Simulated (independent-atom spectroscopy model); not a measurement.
# Na₂AsAu: X-ray fluorescence

Material: Na₂AsAu, density 5.908 g/cm³ (from a DFT-relaxed cell). Simulated primary fluorescence of a thick homogeneous sample (Sherman equation, xraylib cascade cross sections); no secondary enhancement or detector response. Only a fixed set of main lines is modelled (Kα, Kβ; from Sc Lℓ, Lη, Lα, Lβ1-4,6,15, Lγ1-3; from Gd Mα and Mβ, which are rough), and Siegbahn partners within 80 eV are merged at their weighted mean. Lines under 1 keV or 0.3 % are left out.

Input settings:

```yaml
task: "xrf"
elements: ["Na", "As", "Au"]
counts: [2, 1, 1]
density: 5.908   # g/cm^3
photon_energy: 17.479   # keV
incidence_angle: 30   # deg
take_off_angle: 60   # deg
```

Conditions: 17.479 keV photons, incidence 30°, take-off 60° from the surface.

```csv
energy (keV),assignment,relative intensity,depth (μm)
2.121,"Au Mα1,2",2.4,0.95
2.203,Au Mβ,1.5,1.0
8.494,Au Lℓ,4.8,5.3
9.628,Au Lα2,11.2,6.1
9.713,Au Lα1,100.0,6.1
10.309,Au Lη,1.8,6.5
10.532,"As Kα1,2",97.2,6.6
11.160,Au Lβ6,1.5,6.9
11.205,Au Lβ4,6.4,7.0
11.443,Au Lβ1,71.9,7.1
11.583,"Au Lβ2,15",24.1,7.1
11.610,Au Lβ3,7.6,7.2
11.724,"As Kβ1,3",15.5,7.2
11.864,As Kβ2,0.58,7.3
13.382,Au Lγ1,11.1,5.6
13.709,Au Lγ2,1.3,5.7
13.807,Au Lγ3,1.5,5.2
```

The depth is the 1/e sampling depth of each line in this geometry.

No peak is listed for Na: its lines are not excited, lie outside the range or fall under the cut.
